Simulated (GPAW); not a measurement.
# YN (Fm-3m) in GPAW: settings compared, part 3 of 3

GPAW 26.7.0. The steps go on from the part before.

## 6. Band structure, PBE

run.py

```python
from ase import Atoms
from ase.dft.bandgap import bandgap
from ase.io import write
from ase.units import GPa
from gpaw import GPAW, PW

atoms = Atoms(['Y', 'N'],
              cell=[[0.0, 2.4385, 2.4385],
                    [2.4385, 0.0, 2.4385],
                    [2.4385, 2.4385, 0.0]],
              scaled_positions=[[0.0, 0.0, 0.0],
                                [0.5, 0.5, 0.5]],
              pbc=True)

calc = GPAW(mode=PW(800),
            xc='PBE',
            kpts={'size': (9, 9, 9), 'gamma': True},
            occupations={'name': 'fermi-dirac', 'width': 0.05},
            nbands=18,
            convergence={'density': 1e-05, 'energy': 1e-05},
            maxiter=150,
            txt='gpaw.txt')
atoms.calc = calc
energy = atoms.get_potential_energy()
forces = atoms.get_forces()
stress = atoms.get_stress()
calc.write('gs.gpw')
write('result.traj', atoms)
print(f'Energy: {energy:.6f} eV')
print('Forces (eV/A):')
print(forces.round(4))
print('Stress (GPa):', (stress / GPa).round(3))
print('Fermi level:', round(calc.get_fermi_level(), 4), 'eV')
print(f'Gap: {bandgap(calc)[0]:.4f} eV, direct: {bandgap(calc, direct=True)[0]:.4f} eV')

path = atoms.cell.bandpath('GXWKGLUWLK,UX', npoints=100, eps=1e-4)
bs_calc = calc.fixed_density(kpts=path, symmetry='off', nbands=27,
                             convergence={'bands': 'CBM+6.0', 'eigenstates': 1e-6}, txt='bands.txt')
bs = bs_calc.band_structure()
bs.write('bs.json')
print(f'Gap on the path: {bandgap(bs_calc)[0]:.4f} eV')
```

Potentials or basis: GPAW PAW data sets (gpaw-data 1.2.1), pw.

Command:

```
$ OMP_NUM_THREADS=1 python run.py
```

gpaw.txt:

```text
__  _  _
 | _ |_)|_||  |
 |__||  | ||/\| - 26.7.0

Input parameters:
  mode=PW(ecut=800.0),
  convergence={'density': 1e-05, 'energy': 1e-05},
  kpts=MonkhorstPack(size=(9, 9, 9), gamma=True),
  maxiter=150,
  nbands=18,
  occupations=Occupations(name='fermi-dirac', width=0.05),
  xc=XC(name='PBE')

Diagonalizing LCAO Hamiltonian
Converting LCAO to pw mode

               N

       Y

Atoms  # Å, Bohr magnetons
|   | symbol |        x |        y |        z |    initial magnetic moments |
|---|--------|----------|----------|----------|-----------------------------|
| 0 |      Y | 0.000000 | 0.000000 | 0.000000 | ( 0.0000,  0.0000,  0.0000) |
| 1 |      N | 2.438500 | 2.438500 | 2.438500 | ( 0.0000,  0.0000,  0.0000) |

Unit cell  # Å
| periodic |        x |        y |        z |  lengths |    angles |
|----------|----------|----------|----------|----------|-----------|
|      yes | 0.000000 | 2.438500 | 2.438500 | 3.448560 | 60.000000 |
|      yes | 2.438500 | 0.000000 | 2.438500 | 3.448560 | 60.000000 |
|      yes | 2.438500 | 2.438500 | 0.000000 | 3.448560 | 60.000000 |

Number of symmetries: 48
Symmetry operations  # r_c * U_cc + t_c -> r_c
|    | kind |            matrix            |
|----|------|------------------------------|
|  0 |  σ   |  1, 0, 0,  1, 0,-1,  1,-1, 0 |
|  1 |  C2  |  1, 0, 0,  1,-1, 0,  1, 0,-1 |
|  2 |  E   |  1, 0, 0,  0, 1, 0,  0, 0, 1 |
|  3 |  σ   |  1, 0, 0,  0, 0, 1,  0, 1, 0 |
|  4 |  C4  |  1, 0,-1,  1, 0, 0,  1,-1, 0 |
|  5 |  S6  |  1, 0,-1,  1,-1, 0,  1, 0, 0 |
|  6 |  σ   |  1, 0,-1,  0, 1,-1,  0, 0,-1 |
|  7 |  C3  |  1, 0,-1,  0, 0,-1,  0, 1,-1 |
|  8 |  S6  |  1,-1, 0,  1, 0, 0,  1, 0,-1 |
|  9 |  C4  |  1,-1, 0,  1, 0,-1,  1, 0, 0 |
| 10 |  C3  |  1,-1, 0,  0,-1, 1,  0,-1, 0 |
| 11 |  σ   |  1,-1, 0,  0,-1, 0,  0,-1, 1 |
| 12 |  σ   |  0, 1, 0,  1, 0, 0,  0, 0, 1 |
| 13 |  C4  |  0, 1, 0,  0, 1,-1, -1, 1, 0 |
| 14 |  C3  |  0, 1, 0,  0, 0, 1,  1, 0, 0 |
| 15 |  S6  |  0, 1, 0, -1, 1, 0,  0, 1,-1 |
| 16 |  C2  |  0, 1,-1,  1, 0,-1,  0, 0,-1 |
| 17 |  σ   |  0, 1,-1,  0, 1, 0, -1, 1, 0 |
| 18 |  S4  |  0, 1,-1,  0, 0,-1,  1, 0,-1 |
| 19 |  C4  |  0, 1,-1, -1, 1, 0,  0, 1, 0 |
| 20 |  C3  |  0, 0, 1,  1, 0, 0,  0, 1, 0 |
| 21 |  σ   |  0, 0, 1,  0, 1, 0,  1, 0, 0 |
| 22 |  S6  |  0, 0, 1,  0,-1, 1, -1, 0, 1 |
| 23 |  C4  |  0, 0, 1, -1, 0, 1,  0,-1, 1 |
| 24 |  S4  |  0, 0,-1,  1, 0,-1,  0, 1,-1 |
| 25 |  C3  |  0, 0,-1,  0, 1,-1,  1, 0,-1 |
| 26 |  C2  |  0, 0,-1,  0,-1, 0, -1, 0, 0 |
| 27 |  S6  |  0, 0,-1, -1, 0, 0,  0,-1, 0 |
| 28 |  S4  |  0,-1, 1,  1,-1, 0,  0,-1, 0 |
| 29 |  C4  |  0,-1, 1,  0, 0, 1, -1, 0, 1 |
| 30 |  C2  |  0,-1, 1,  0,-1, 0,  1,-1, 0 |
| 31 |  σ   |  0,-1, 1, -1, 0, 1,  0, 0, 1 |
| 32 |  C3  |  0,-1, 0,  1,-1, 0,  0,-1, 1 |
| 33 |  S6  |  0,-1, 0,  0, 0,-1, -1, 0, 0 |
| 34 |  S4  |  0,-1, 0,  0,-1, 1,  1,-1, 0 |
| 35 |  C2  |  0,-1, 0, -1, 0, 0,  0, 0,-1 |
| 36 |  C2  | -1, 1, 0,  0, 1, 0,  0, 1,-1 |
| 37 |  S6  | -1, 1, 0,  0, 1,-1,  0, 1, 0 |
| 38 |  S4  | -1, 1, 0, -1, 0, 1, -1, 0, 0 |
| 39 |  C3  | -1, 1, 0, -1, 0, 0, -1, 0, 1 |
| 40 |  S6  | -1, 0, 1,  0, 0, 1,  0,-1, 1 |
| 41 |  C2  | -1, 0, 1,  0,-1, 1,  0, 0, 1 |
| 42 |  C3  | -1, 0, 1, -1, 1, 0, -1, 0, 0 |
| 43 |  S4  | -1, 0, 1, -1, 0, 0, -1, 1, 0 |
| 44 |  C2  | -1, 0, 0,  0, 0,-1,  0,-1, 0 |
| 45 |  i   | -1, 0, 0,  0,-1, 0,  0, 0,-1 |
| 46 |  σ   | -1, 0, 0, -1, 1, 0, -1, 0, 1 |
| 47 |  C2  | -1, 0, 0, -1, 0, 1, -1, 1, 0 |

BZ-sampling:
  Number of BZ points: 729
  Number of IBZ points: 35

  Monkhorst-Pack size: [9, 9, 9]
  Monkhorst-Pack shift: [0, 0, 0]

K-points  # in reciprocal-cell coordinates
|     |                                coordinates |     weight |
|-----|--------------------------------------------|------------|
|   0 | (  0.00000000,   0.00000000,   0.00000000) | 0.00137174 |
|   1 | (  0.11111111,   0.11111111,   0.00000000) | 0.00823045 |
|   2 | (  0.11111111,   0.11111111,   0.11111111) | 0.01097394 |
|   3 | (  0.22222222,   0.11111111,   0.11111111) | 0.01646091 |
|   4 | (  0.22222222,   0.22222222,   0.00000000) | 0.00823045 |
|   5 | (  0.22222222,   0.22222222,   0.11111111) | 0.03292181 |
|   6 | (  0.22222222,   0.22222222,   0.22222222) | 0.01097394 |
|   7 | (  0.33333333,   0.22222222,   0.11111111) | 0.03292181 |
|   8 | (  0.33333333,   0.22222222,   0.22222222) | 0.03292181 |
|   9 | (  0.33333333,   0.33333333,  -0.33333333) | 0.01646091 |
| ... |                                            |            |
|  34 | (  0.44444444,   0.44444444,   0.44444444) | 0.01097394 |

Plane wave coefficients: 1504
Cutoff: 800.0 eV

Spin-components: 1 (collinear spins)
Bands:           18
Projectors:      11
Spin-degeneracy: 2
Datatype:        complex128

Parallelization:
  kpt:    1
  domain: 1
  band:   1

Density:
  Valence electrons: 16.0
  Components: 1
  Grid points: [24 24 24]
  Charge: 0.0  # |e|

Potential:
  Grid points: [24 24 24]

species:
  Y:
    name:    Yttrium
    Z:       39.0
    valence: 11
    core:    28
    charge:  0.0  # [|e|]
    compensation charges:
      type: gauss
      rc: 0.40  # [Å]
      lmax: 2
    cutoffs:
      filter: 2.39  # [Å]
      core: 1.70  # [Å]
    projectors
    | kind |    occ | energy [eV] | rcut [Å] |
    |------|--------|-------------|----------|
    |   4s |  2.000 |     -47.973 |    1.328 |
    |   5s |  2.000 |      -4.101 |    1.328 |
    |   4p |  6.000 |     -27.921 |    1.318 |
    |   5p |  0.000 |      -1.441 |    1.318 |
    |   4d |  1.000 |      -2.517 |    1.286 |
    |    d |        |      24.695 |    1.286 |

    Using partial waves for Y as LCAO basis

  N:
    name:    Nitrogen
    Z:       7.0
    valence: 5
    core:    2
    charge:  0.0  # [|e|]
    compensation charges:
      type: gauss
      rc: 0.18  # [Å]
      lmax: 2
    cutoffs:
      filter: 1.11  # [Å]
      core: 0.96  # [Å]
    projectors
    | kind |    occ | energy [eV] | rcut [Å] |
    |------|--------|-------------|----------|
    |   2s |  2.000 |     -18.583 |    0.603 |
    |   2p |  3.000 |      -7.089 |    0.529 |
    |    s |        |       8.629 |    0.603 |
    |    p |        |      20.123 |    0.529 |
    |    d |        |       0.000 |    0.577 |

    Using partial waves for N as LCAO basis

Reference energy: -93573.105437  # eV

eigensolver:
  PPCG
  Converge bands: occupied
  niter=2

density mixing:
  MSR1-Mixer
  Pratt-step length: 0.05
  Maximum mixing coefficient: 0.75
  Old densities: 10
  SVD Regularization: 0.005
  Good broyden scale: 1.0
  Trust region scale: 1.0
  Backstep threshold: 4.0
  History deletion threshold: 6.0
  Fourier metric: weight=20.0, sigma=0.015

occupation numbers:
  Fermi-Dirac:
    width: 0.0500  # eV

poisson solver:
  ecut: 6400.0  # eV

xc functional:
  name: PBE with 2 nearest neighbor stencil

convergence criteria:
- Maximum integral of absolute [dens]ity change: 1e-05 electrons / valence electron
- Maximum [total energy] change in last 3 cyles: 1e-05 eV / valence electron
- Maximum integral of absolute [eigenst]ate change: 4e-08 eV^2 / valence electron
maximum number of iterations: 150

SCF iterations
|iter     | |      energy | eigst |  dens |
|---------|-|-------------|-------|-------|
|iter:   1| |  -18.656896 | -0.25 |       |
|iter:   2| |  -17.963522 | -2.15 | -0.81 |
|iter:   3| |  -16.581869 | -1.26 | -0.88 |
|iter:   4| |  -16.577083 | -2.71 | -1.48 |
|iter:   5| |  -16.583753 | -3.02 | -1.66 |
|iter:   6| |  -16.583094 | -4.66 | -2.61 |
|iter:   7| |  -16.583112 | -5.74 | -3.18 |
|iter:   8| |  -16.583116c| -7.08 | -3.72 |
|iter:   9| |  -16.583115c| -8.24c| -4.33 |
|iter:  10| |  -16.583115c| -9.06c| -5.39c|

Converged in 10 steps
Energy contributions relative to reference atoms: (reference = -93573.105437)

Energy contributions:
  Kinetic:          15.731756
  Coulomb:         -15.752002
  Zero:             -0.189018
  External:          0.000000
  Xc:              -16.373694
  Entropy:          -0.000313
  Spinorbit:         0.000000
  ----------------------------
  Free energy:     -16.583271
  Extrapolated:    -16.583115

dipole moment: (-18.174332, -18.174332, -18.174332)  # |e|*Ang

Fermi level: 8.623
Eigenvalues  # (at kpt = [0.000, 0.000, 0.000])
| band index |      eig [eV] | occ [0-2] |
|------------|---------------|-----------|
|          0 |       -32.266 |     2.000 |
|          1 |       -11.931 |     2.000 |
|          2 |       -11.931 |     2.000 |
|          3 |       -11.931 |     2.000 |
|          4 |        -4.381 |     2.000 |
|          5 |         8.511 |     1.807 |
[... 8 lines left out ...]
|         14 |        19.419 |     0.000 |
|         15 |        31.931 |     0.000 |
|        ... |               |           |
|         17 |        31.931 |     0.000 |

Gap: 0.258 eV
Transition (v -> c):
  (s=0, k=0, n=7, [0.00, 0.00, 0.00]) -> (s=0, k=30, n=8, [0.44, 0.44, 0.00])
Direct/indirect transitions are different
Direct gap: 0.661 eV
Transition at: (s=0, k=30, n=7, [0.44, 0.44, 0.00])

Forces  # eV/Ang
|        x |       y |        z |
|----------|---------|----------|
|  0.00000 | 0.00000 | -0.00000 |  # Y    0
| -0.00000 | 0.00000 |  0.00000 |  # N    1

Stress tensor  # eV/Ang^3
|         x |         y |         z |
|-----------|-----------|-----------|
| -0.010805 | -0.000000 |  0.000000 |
| -0.000000 | -0.010805 | -0.000000 |
|  0.000000 | -0.000000 | -0.010805 |

# Writing to gs.gpw (mode='')
```

What came out:

```yaml
Free_energy: -16.5833 eV
Pressure: 1.7 GPa
Band_gap_on_the_k_mesh: 0.26 eV, indirect (least direct gap 0.66 eV)
Band_gap_along_the_path: 0.20 eV, indirect (least direct gap 0.58 eV)
```

Levels at the corners of the path, in eV from the valence-band top:
| point | band 6 | band 7 | band 8 | band 9 | band 10 | band 11 |
| --- | --- | --- | --- | --- | --- | --- |
| Γ | 0.00 | 0.00 | 0.00 | 3.17 | 3.17 | 3.17 |
| X | -1.49 | -0.38 | -0.38 | 0.20 | 6.90 | 7.31 |
| W | -2.15 | -1.54 | -1.54 | 4.03 | 4.03 | 7.38 |
| K | -2.19 | -1.58 | -1.31 | 2.48 | 6.31 | 7.11 |
| Γ | 0.00 | 0.00 | 0.00 | 3.17 | 3.17 | 3.17 |
| L | -4.07 | -2.25 | -2.25 | 5.74 | 6.43 | 6.43 |
| U | -2.19 | -1.58 | -1.31 | 2.48 | 6.31 | 7.11 |
| W | -2.15 | -1.54 | -1.54 | 4.03 | 4.03 | 7.38 |
| L | -4.07 | -2.25 | -2.25 | 5.74 | 6.43 | 6.43 |
| K | -2.19 | -1.58 | -1.31 | 2.48 | 6.31 | 7.11 |
| U | -2.19 | -1.58 | -1.31 | 2.48 | 6.31 | 7.11 |
| X | -1.49 | -0.38 | -0.38 | 0.20 | 6.90 | 7.31 |

## 7. Overview

| task | level | potentials or basis | band path | band points | gap on the mesh (eV) | pressure (GPa) |
| --- | --- | --- | --- | --- | --- | --- |
| band structure | LDA | the program's PAW data sets (release 1.2.1) made for this functional, pw | GXWKGLUWLK,UX | 100 | 0.16 | -7.2 |
| equation of state | LDA | the program's PAW data sets (release 1.2.1) made for this functional, pw | - | - | - | - |
| band structure | r2SCAN | GPAW PAW data sets (gpaw-data 1.2.1), pw | GXWKGLUWLK,UX | 100 | 0.64 | 1.2 |
| equation of state | r2SCAN | GPAW PAW data sets (gpaw-data 1.2.1), pw | - | - | - | - |
| band structure | PBE | GPAW PAW data sets (gpaw-data 1.2.1), pw | GXWKGLUWLK,UX | 100 | 0.26 | 1.7 |

Alike in all rows: no spin polarisation; cell as given; k mesh 9 × 9 × 9; cutoff (eV) 800; smearing fermi-dirac 0.05 eV.

Caveats: the PAW data sets were made with another functional, which shifts forces and pressure a little (some runs).

Total energies depend on the potentials used, so only differences within one code and one set of settings carry meaning.
